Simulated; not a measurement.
# Na on a Yb site in YbCuSb

Computed with a plane-wave PAW code (scalar-relativistic, PAW set soft_2): PBEsol, no spin polarisation, 420 eV cutoff, k-mesh 3×3×3.

The relaxed host crystal (no gap at this level of theory):

```xyz
6
Lattice="4.4554 0.0000 0.0000 -2.2277 3.8585 0.0000 0.0000 0.0000 7.2224" Properties=species:S:1:pos:R:3 pbc="T T T"
Cu    2.2277    1.2862    3.2844
Cu    0.0000    2.5723    6.8956
Sb    0.0000    2.5723    3.8355
Sb    2.2277    1.2862    0.2243
Yb    0.0000    0.0000    1.9009
Yb    0.0000    0.0000    5.5121
```

Supercell of 18 atoms, rows of the matrix [[0,0,-1],[1,2,0],[1,-1,0]] times the cell vectors; Na on a Yb site at (0.000, 0.000, 0.263) in fractions of the cell above. Atoms are relaxed at the host's cell, from a start shaken by 0.03 Å near the defect. The cell loses 1 of its 6 Yb, so this is a heavily doped crystal.

Distances from the Na atom (Å), by shell of the perfect crystal:

```
shell  perfect crystal  relaxed, charge 0
 3 Cu             2.92               2.90
 3 Sb             3.07               3.05
 3 Sb             3.22               3.24
```

| charge | gap of the cell on the mesh (eV) |
| --- | --- |
| 0 | 0.00 |

Formation energy of the neutral defect: 1.16 eV, taking atoms from and to the elements' standard states (no corrections for gases), so it belongs to those chemical potentials alone.

Caveats: 4f shell without a U, which puts 4f levels too near the Fermi level; small supercell, so energies and levels can be off by tenths of an eV; one random start near the defect, so other minima are possible.

Wall time of the runs, where recorded: PBEsol single point (18 atoms), 16 s; PBEsol cell relaxation (6 atoms), 49 s; PBEsol relaxation (18 atoms), 2.3 min. They ran on 8 threads of Arm Neoverse V1. Launch command: `dft run input.yaml --threads 8 --pin off --max-ram 14336MiB --backend cpu --events-out ev --progress --plain --runs-dir out`. The times give a sense of scale, and aren't a controlled comparison. The machines were shared, and the program was a development build.
